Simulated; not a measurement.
# TePb (Fm-3m): a series of runs

The runs below take TePb through relaxation of cell and atoms, with revPBE+D4, RPBE+D3(BJ), RPBE.

Everything below comes from runs of the program. Logs are shortened: lines on timing, memory, paths and dates and some standing lists are left out, and cuts for length are marked.

## 1. The structure

It takes space group Fm-3m (No. 225, cubic). The conventional cell has a = 6.462 Å, b = 6.462 Å, c = 6.462 Å, α = 90.00°, β = 90.00°, γ = 90.00°. Pb (site symmetry m-3m) has 6 Te at 3.23 Å as nearest neighbours. Te (site symmetry m-3m) is surrounded by 6 Pb at 3.23 Å.

## 2. Relaxation of cell and atoms, revPBE+D4

Input file input.yaml:

```yaml
crystal:
  lattice:
    - [0.0, 3.231, 3.231]
    - [3.231, 0.0, 3.231]
    - [3.231, 3.231, 0.0]
  atoms:
    - { symbol: Pb, position: [0.0, 0.0, 0.0] }
    - { symbol: Te, position: [0.5, 0.5, 0.5] }
kpoints:
  mp_grid: { grid: [7, 7, 7] }
scf:
  occupations: { method: fermi_dirac, width: 0.05 }
hamiltonian:
  xc: revpbe
  dispersion: d4
  pseudopotentials: { kind: all_electron, lapw: { basis_error: 0.001 } }
output:
  forces: true
  stress: true
relax:
  f_tol: 0.02
  max_steps: 60
  cell: {}
```

Potentials or basis: all-electron LAPW, scalar-relativistic.

The run is started by

```sh
> dft run input.yaml --threads 1 --pin off --max-ram 3072MiB --backend cpu --events-out ev --progress --plain --runs-dir out
```

The log of the run:

```text
Warning: RAYON_NUM_THREADS=1 ignored (pool sized by the plan → 1); use --threads N
The last accepted step is kept in <dir> (removed where the run ends without a failure and the disk answers)
LAPW: plane waves up to 7.131 Å⁻¹, error target 1.0e-3 eV per atom; small_component_spin mean_spin; Te in spheres of 1.534 Å, 24 of its electrons in bands, Dirac shells []; Pb in spheres of 1.600 Å, 36 of its electrons in bands, Dirac shells [] (how accurate: hamiltonian.pseudopotentials.lapw.basis_error, Limitations)
Engine: dft, x86_64-unknown-linux-gnu
Pseudopotentials: kind: all_electron
Pseudopotential: Pb, LAPW, valence charge 36, lapw/all_electron/scalar/gaussian/Pb, Koelling and Harmon's equation, gaussian nucleus
Pseudopotential: Te, LAPW, valence charge 24, lapw/all_electron/scalar/gaussian/Te, Koelling and Harmon's equation, gaussian nucleus
Functional definition: revPBE
  parameter kappa = 1.245
  parameter beta = 0.06672455060314922
  exchange = pbe_x(kappa = kappa, mu = beta*pi^2/3)
  correlation = pbe_c(beta = beta)
Crystal: 2 atoms, lattice volume = 67.459 Å³
Basis set: ecut = 193.7275053147058 eV, 411 PW (Γ), exchange–correlation at level 2
Bands: 36, of which v1, the nominal top of the filled ones, is band 30 counted from 1 (29 counted from 0)
Symmetry: 48 space group operations
Space group: Fm-3m (ITA 225), of the structure as read, at distance tolerance 4.1e-5 Å
k-points: 20 of 343
Non-local potential: Pb, projectors of the file, none
Non-local potential: Te, projectors of the file, none
Initial density: superposition of atomic densities (chi_scale 0.1, normalization cell, long waves kept (reshape's long-wave potential 0.00 eV rms))
Initial wavefunctions: plane waves of lowest kinetic energy (no species holds an atomic orbital)
Functional: x = revpbe(κ = 1.245, μ = 0.2195149727645171), c = pbe(β = 0.06672455060314922)
iter 1 solved again at ethr=7.41e-4 eV; its pass at ethr=1.00e-1 eV (dr2=4.44e-1 eV) is discarded
SCF iter   1: F=—  HF=-752970.362188 eV  |F-HF|=—  |Δ(HF+E_count)|=         —  Δρ=1.59e-2  dr2=4.44e-1  ethr=7.41e-4  ⟨swp⟩=2.4  Hψ=4466  notcnv=0
preconditioner: auto → none  [insulator: Δε(μ)=1.147 eV  Ē_g=16.061 eV  σ=0.050 eV  W_gap=1.00  n_scr=14 (ndim 8)  ℏωp=20.2 eV  f_vac=0.109  D(μ)=0.00/eV (n_scr^D=0)  ε∞_Penn≈2.6]
iter 2 solved again at ethr=1.19e-5 eV; its pass at ethr=7.41e-4 eV (dr2=7.11e-3 eV) is discarded
SCF iter   2: F=—  HF=-752970.250164 eV  |F-HF|=—  |Δ(HF+E_count)|=   1.12e-1  Δρ=3.73e-3  dr2=7.13e-3  ethr=1.19e-5  ⟨swp⟩=2.0  Hψ=3741  notcnv=0
SCF iter   3: F=—  HF=-752970.243485 eV  |F-HF|=—  |Δ(HF+E_count)|=   6.68e-3  Δρ=2.48e-3  dr2=6.32e-3  ethr=1.19e-5  ⟨swp⟩=3.0  Hψ=2269  notcnv=0
SCF iter   4: F=—  HF=-752970.245804 eV  |F-HF|=—  |Δ(HF+E_count)|=   2.32e-3  Δρ=8.95e-4  dr2=7.76e-4  ethr=1.05e-5  ⟨swp⟩=2.0  Hψ=2147  notcnv=0
SCF iter   5: F=—  HF=-752970.246187 eV  |F-HF|=—  |Δ(HF+E_count)|=   3.82e-4  Δρ=1.56e-4  dr2=2.00e-5  ethr=1.29e-6  ⟨swp⟩=2.8  Hψ=2170  notcnv=0
SCF iter   6: F=—  HF=-752970.246211 eV  |F-HF|=—  |Δ(HF+E_count)|=   2.39e-5  Δρ=3.05e-5  dr2=9.26e-7  ethr=3.34e-8  ⟨swp⟩=3.0  Hψ=2213  notcnv=0
SCF iter   7: F=-752970.246213 eV  HF=-752970.246213 eV  |F-HF|=7.31e-8  |Δ(HF+E_count)|=   2.07e-6  Δρ=5.82e-6  dr2=2.45e-8  ethr=1.54e-9  ⟨swp⟩=3.0  Hψ=2240  notcnv=0
SCF 1 converged in 7 iterations: F = -752970.246213 eV  dr2 = 2.45e-8
relax step   1: F+E_penalty+E_count = -752970.24621269 eV  Δ(F+E_penalty+E_count) = +0.000e0 eV  max|allowed force component| = 1.192e-30 eV/Å  Δτ_max = 0.0000 Å  P = +0.196 GPa  Ω = 67.459 Å³  (7 SCF iters, accepted)
Crystal: 2 atoms, lattice volume = 67.856 Å³
Basis set: ecut = 192.97173945454927 eV, 411 PW (Γ), exchange–correlation at level 2
Initial density: handed on by an earlier stage of this run
Initial wavefunctions: those handed on with the density
iter 1 solved again at ethr=7.77e-8 eV; its pass at ethr=1.00e-1 eV (dr2=4.66e-5 eV) is discarded
SCF iter   1: F=—  HF=-752970.246426 eV  |F-HF|=—  |Δ(HF+E_count)|=         —  Δρ=1.61e-4  dr2=4.90e-5  ethr=7.77e-8  ⟨swp⟩=4.5  Hψ=3590  notcnv=0
preconditioner: auto → none  [insulator: Δε(μ)=1.057 eV  Ē_g=16.313 eV  σ=0.050 eV  W_gap=1.00  n_scr=14 (ndim 8)  ℏωp=20.2 eV  f_vac=0.150  D(μ)=0.00/eV (n_scr^D=0)  ε∞_Penn≈2.5]
iter 2 solved again at ethr=2.90e-9 eV; its pass at ethr=7.77e-8 eV (dr2=1.74e-6 eV) is discarded
SCF iter   2: F=—  HF=-752970.246410 eV  |F-HF|=—  |Δ(HF+E_count)|=   1.61e-5  Δρ=3.65e-5  dr2=1.74e-6  ethr=2.90e-9  ⟨swp⟩=2.0  Hψ=3620  notcnv=0
SCF iter   3: F=—  HF=-752970.246408 eV  |F-HF|=—  |Δ(HF+E_count)|=   1.50e-6  Δρ=1.89e-5  dr2=5.43e-7  ethr=2.90e-9  ⟨swp⟩=2.0  Hψ=2140  notcnv=0
SCF iter   4: F=-752970.246408 eV  HF=-752970.246408 eV  |F-HF|=4.66e-10  |Δ(HF+E_count)|=   5.83e-8  Δρ=4.90e-6  dr2=3.30e-8  ethr=9.06e-10  ⟨swp⟩=2.0  Hψ=2140  notcnv=0
SCF 2 converged in 4 iterations: F = -752970.246408 eV  dr2 = 3.30e-8
relax step   2: F+E_penalty+E_count = -752970.24640807 eV  Δ(F+E_penalty+E_count) = -1.954e-4 eV  max|allowed force component| = 5.423e-31 eV/Å  Δτ_max = 0.0000 Å  P = -0.036 GPa  Ω = 67.856 Å³  (4 SCF iters, accepted)
iter 1 solved again at ethr=5.10e-11 eV; its pass at ethr=1.00e-1 eV (dr2=3.06e-8 eV) is discarded
SCF iter   1: F=—  HF=-752970.246409 eV  |F-HF|=—  |Δ(HF+E_count)|=         —  Δρ=4.90e-6  dr2=3.30e-8  ethr=5.10e-11  ⟨swp⟩=7.0  Hψ=4502  notcnv=0  reapply=2
preconditioner: auto → none  [insulator: Δε(μ)=1.055 eV  Ē_g=16.316 eV  σ=0.050 eV  W_gap=1.00  n_scr=14 (ndim 8)  ℏωp=20.2 eV  f_vac=0.147  D(μ)=0.00/eV (n_scr^D=0)  ε∞_Penn≈2.5]
SCF iter   2: F=-752970.246408 eV  HF=-752970.246408 eV  |F-HF|=4.54e-9  |Δ(HF+E_count)|=   3.97e-7  Δρ=2.63e-6  dr2=9.83e-9  ethr=5.10e-11  ⟨swp⟩=2.0  Hψ=2140  notcnv=0
SCF 3 converged in 2 iterations: F = -752970.246408 eV  dr2 = 9.83e-9
relax step   3: F+E_penalty+E_count = -752970.24640811 eV  Δ(F+E_penalty+E_count) = -4.028e-8 eV  max|allowed force component| = 6.574e-31 eV/Å  Δτ_max = 0.0000 Å  P = -0.036 GPa  Ω = 67.856 Å³  stress off target by 3.56e-2 GPa  SCF on the basis re-selected at this cell (its energy is not comparable with the rows above)  (2 SCF iters)
basis re-selected at this cell: Δ(F+E_penalty+E_count) = -4.028e-8 eV, ΔP = +0.000 GPa vs the last step (what re-selecting the basis moved, after the strain that the cell walked since its last selection, with what the two solves' SCF thresholds leave and, on support functions, any second-order correction that the steps lacked; it is no measure of the basis error at this ecutwfc). This SCF's stress stands 3.56e-2 GPa from its target on what of the cell is left free (relax.cell.stress_tol is 5.00e-2 GPa) and its largest allowed force component is 6.57e-31 eV/Å (relax.f_tol is 2.00e-2 eV/Å): within both
SCF converged after 2 iterations
Free energy (F): -752970.246408 eV
Harris-Foulkes:  -752970.246408 eV  (|F-HF|=4.54e-9)
Internal energy: -752970.246406 eV  (E = F + TS)
E sigma→0 (E₀):  -752970.246407 eV
Entropy (-TS):   -0.000002 eV (-0.001 meV/atom)
Fermi energy:    12.232912 eV
--- Per-component energies (eV) ---
  E_band       = -3405.043020
  E_kinetic    = 850259.658396
  E_xc         = -15389.407769
  E_electrostatic = -1587839.197386  (all electrons and nuclei)
  E_disp       = -1.299648  (pairwise vdW)
  E_smearing   = -0.000002  (= −TS)
  E_closure    = 0.000000  (closes the sum)
  E_atoms      = -752962.079646  (free atoms, spherical and without spin; not in F)
  Σ components = -752970.246408   (vs F -752970.246408, Δ=0.00e0)
  Basis errors (estimates in eV, not in F): energy 3.7e-4 per atom: plane waves 3.6e-4 (1.9e-4 summed), levels above the bands 1.8e-49, relativity 1.2e-8, radial functions 1.4e-5, core shells 2.0e-8; eigenvalues (radial functions only) 5.4e-7; not estimated: angular momenta, meshes, grids; target (lapw.basis_error) 1.0e-3; muffin-tin radii Te 1.537 Å, Pb 1.603 Å
--- Forces (eV/Å), atoms counted from 1 ---
  atom   1  Pb     0.00000000    -0.00000000    -0.00000000
  atom   2  Te    -0.00000000     0.00000000     0.00000000
  max |Σ_I F_I| component: 1.04e-30 eV/Å
--- Stress (GPa, compression-positive) ---
       -0.035611      -0.000000      -0.000000
       -0.000000      -0.035611      -0.000000
       -0.000000      -0.000000      -0.035611
  P = ⅓ Tr σ = -0.0356 GPa (-0.356 kbar)
--- Relaxed structure (2 steps of the walk, 2 accepted, 1 SCFs on fresh bases) ---
  F+E_penalty+E_count = -752970.24640811 eV   max|allowed force component| = 6.574e-31 eV/Å   (the final SCF, on the basis selected at the relaxed cell)
  cell:  # Å, volume = 67.8558 Å³
    - [1.2738430082238976e-35, 3.2373208563374036, 3.2373208563374036]
    - [3.2373208563374036, -1.4012273090462873e-34, 3.2373208563374036]
    - [3.2373208563374036, 3.2373208563374036, -2.547686016447795e-35]
  atoms:
    - { symbol: Pb, position: [1.5522880109899181e-37, 6.209152043959674e-37, 1.862745613187902e-36] }
    - { symbol: Te, position: [0.5, 0.5, 0.5] }
```

It took 8 s on 1 thread of Intel Xeon 6975P-C (Granite Rapids), shared host; peak memory 0.34 GiB.

What came out:

- Free energy: -752970.2464 eV
- Relaxed volume: 33.93 Å³/atom
- Relaxed cell: a = 4.578 Å, b = 4.578 Å, c = 4.578 Å, α = 60.00°, β = 60.00°, γ = 60.00°
- Space group after relaxing (to 0.05 Å): Fm-3m (No. 225)
- Energy gained by relaxing: 0.1 meV/atom
- Ionic steps: 3
- Pressure after relaxing: 0.0 GPa

Step by step:
```
step  energy change (eV)  largest force (eV/Å)  volume (Å³)
   1              0.0000                0.0000        67.46
   2             -0.0002                0.0000        67.86
   3             -0.0002                0.0000        67.86
```

Final structure:
```yaml
crystal:
  lattice:
    - [0.00000, 3.23732, 3.23732]
    - [3.23732, 0.00000, 3.23732]
    - [3.23732, 3.23732, 0.00000]
  atoms:
    - { symbol: Pb, position: [0.00000, 0.00000, 0.00000] }
    - { symbol: Te, position: [0.50000, 0.50000, 0.50000] }
```

Caveat: this odd mesh misses L, where the gap lies, so gap, dielectric constants and Born charges aren't listed.

## 3. Relaxation of cell and atoms, RPBE+D3(BJ)

Edit input.yaml of step 2 so:

```diff
@@ -13,4 +13,4 @@
 hamiltonian:
-  xc: revpbe
-  dispersion: d4
+  xc: rpbe
+  dispersion: d3bj
   pseudopotentials: { kind: all_electron, lapw: { basis_error: 0.001 } }
@@ -20,3 +20,3 @@
 relax:
-  f_tol: 0.02
+  f_tol: 0.005
   max_steps: 60
```

Potentials or basis: all-electron LAPW, scalar-relativistic.

The run is started by

```sh
> dft run input.yaml --threads 1 --pin off --max-ram 3072MiB --backend cpu --events-out ev --progress --plain --runs-dir out
```

Wall time 16 s (1 thread of Intel Xeon 6975P-C (Granite Rapids), shared host); peak memory 0.34 GiB.

Results (log left out):

* Free energy: -752980.2473 eV
* Relaxed volume: 26.98 Å³/atom
* Relaxed cell: a = 4.241 Å, b = 4.241 Å, c = 4.241 Å, α = 60.00°, β = 60.00°, γ = 60.00°
* Space group after relaxing (to 0.05 Å): Fm-3m (No. 225)
* Energy gained by relaxing: 271.4 meV/atom
* Ionic steps: 6
* Pressure after relaxing: 0.0 GPa

Step by step:
| step | energy change (eV) | largest force (eV/Å) | volume (Å³) |
| --- | --- | --- | --- |
| 1 | 0.0000 | 0.0000 | 67.46 |
| 2 | -0.4763 | 0.0000 | 58.07 |
| 3 | -0.5208 | 0.0000 | 51.82 |
| 4 | -0.5426 | 0.0000 | 54.16 |
| 5 | -0.5428 | 0.0000 | 53.96 |
| 6 | -0.5428 | 0.0000 | 53.96 |

Final structure:
```yaml
crystal:
  lattice:
    - [0.00000, 2.99918, 2.99918]
    - [2.99918, 0.00000, 2.99918]
    - [2.99918, 2.99918, 0.00000]
  atoms:
    - { symbol: Pb, position: [0.00000, 0.00000, 0.00000] }
    - { symbol: Te, position: [0.50000, 0.50000, 0.50000] }
```

Caveat: the volume moved by over 15 %; this odd mesh misses L, where the gap lies, so gap, dielectric constants and Born charges aren't listed; the volume moved by -20 % from the deposited cell, more than functionals usually miss. The run has no spin-orbit coupling, so splittings on Pb, Te are missing.

## 4. Relaxation of cell and atoms, RPBE

Edit input.yaml of step 3 so:

```diff
@@ -14,3 +14,2 @@
   xc: rpbe
-  dispersion: d3bj
   pseudopotentials: { kind: all_electron, lapw: { basis_error: 0.001 } }
@@ -20,3 +19,3 @@
 relax:
-  f_tol: 0.005
+  f_tol: 0.02
   max_steps: 60
```

The run is started by

```sh
> dft run input.yaml --threads 1 --pin off --max-ram 3072MiB --backend cpu --events-out ev --progress --plain --runs-dir out
```

Run time: 13 s. Hardware: 1 thread of Intel Xeon 6975P-C (Granite Rapids), shared host; peak memory 0.34 GiB.

The run converged. Its results:

```yaml
Free_energy: -752975.9517 eV
Relaxed_volume: 36.85 Å³/atom
Relaxed_cell: a = 4.706 Å, b = 4.706 Å, c = 4.706 Å, α = 60.00°, β = 60.00°, γ = 60.00°
Space_group_after_relaxing_to_0.05_Å: Fm-3m (No. 225)
Energy_gained_by_relaxing: 32.7 meV/atom
Ionic_steps: 5
Pressure_after_relaxing: 0.0 GPa
```

The path:
```tsv
step	energy change (eV)	largest force (eV/Å)	volume (Å³)
1	0.0000	0.0000	67.46
2	-0.0627	0.0000	75.10
3	-0.0654	0.0000	73.89
4	-0.0654	0.0000	73.70
5	-0.0654	0.0000	73.70
```

Final structure:
```xyz
2
Lattice="0.0000 3.3276 3.3276 3.3276 0.0000 3.3276 3.3276 3.3276 0.0000" Properties=species:S:1:pos:R:3 pbc="T T T"
Pb    0.0000    0.0000    0.0000
Te    3.3276    3.3276    3.3276
```

Caveat: this odd mesh misses L, where the gap lies, so gap, dielectric constants and Born charges aren't listed. RPBE and its kin give volumes clearly too large for solids.

## 5. The runs side by side

```tsv
level	pressure (GPa)	relaxed volume (Å³/atom)
revPBE+D4	0.0	33.93
RPBE+D3(BJ)	0.0	26.98
RPBE	0.0	36.85
```

Alike in all rows: task relaxation of cell and atoms; potentials or basis all-electron LAPW, scalar-relativistic; no spin polarisation; cell relaxed; k mesh 7 × 7 × 7; smearing fermi-dirac 0.05 eV; basis error allowed 0.001 eV/atom.

Caveats: the volume moved by over 15 % (some runs); the volume moved by -20 % from the deposited cell, more than functionals usually miss (some runs).

Compare energies only between runs with the same functional and basis.
